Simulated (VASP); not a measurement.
## BaGaGeH under changes of volume

One of the cells (21.531 Å³/atom); the others are scaled copies at fixed shape and fractional positions:

```
CELL_PARAMETERS angstrom
4.36311 0.00000 0.00000
-2.18155 3.77856 0.00000
0.00000 0.00000 5.22387
ATOMIC_POSITIONS crystal
Ba 0.00000 0.00000 0.00000
Ge 0.33333 0.66667 0.44370
Ga 0.66667 0.33333 0.54320
H 0.66667 0.33333 0.87300
```

* Program: VASP 6.6.1
* Functional: PBE
* Potentials or basis: VASP PAW PBE potentials, release 64 (Ba_sv, Ge_d, Ga_d, H)
* Cutoff: 520 eV
* k mesh: 7 × 7 × 5
* Occupations: fermi-dirac, width 0.05 eV
* Spin: no spin polarisation

| volume (Å³/atom) | energy over the lowest point (meV/atom) | pressure (GPa) | gap on the mesh (eV) | largest force (eV/Å) |
| --- | --- | --- | --- | --- |
| 19.842 | 33.34 | 5.6 | 0.73 | 0.310 |
| 20.264 | ? | ? | ? | ? |
| 20.686 | 10.83 | 2.9 | 0.60 | 0.210 |
| 21.531 | 0.97 | 0.8 | 0.46 | 0.127 |
| 21.953 | 0.00 | -0.1 | 0.41 | 0.090 |
| 22.375 | 1.29 | -0.9 | 0.36 | 0.065 |

Q: What does the run at 20.264 Å³/atom give?

A: Energy over the lowest point 20.32 meV/atom; pressure 4.2 GPa; gap on the mesh 0.69 eV; largest force 0.258 eV/Å.

Worked out: A Birch-Murnaghan fit of order 3 (a polynomial in V^(-2/3)) to the other rows has its minimum at 21.92 Å³/atom with B0 = V·E''(V) = 45 GPa and B' = 4.7 at fixed shape and positions, which overstates the stiffness. It gives 20.32 meV/atom at 20.264 Å³/atom, against the run's 20.32, and -dE/dV = 4.2 GPa, against 4.2. A parabola through the other rows of the gap, of slope -3.36 eV per unit of ln V there, gives 0.66 eV, against the run's 0.69.

Energies are extrapolated to zero smearing.

Caveats: spin-orbit coupling is left out, which moves the levels of the heavy elements; an odd mesh through Γ misses points on the zone boundary, where band edges often lie.

Cost: 6 timed runs behind this (PBE equation of state; inputs of 4 atoms) needed 39 to 50 s of wall time each (median 42 s), on one MPI rank of AMD EPYC 9R45 (Zen 5). Launch command: `mpirun -np 1 vasp_std > vasp.out`. The hosts were shared with other jobs, which can slow a run.
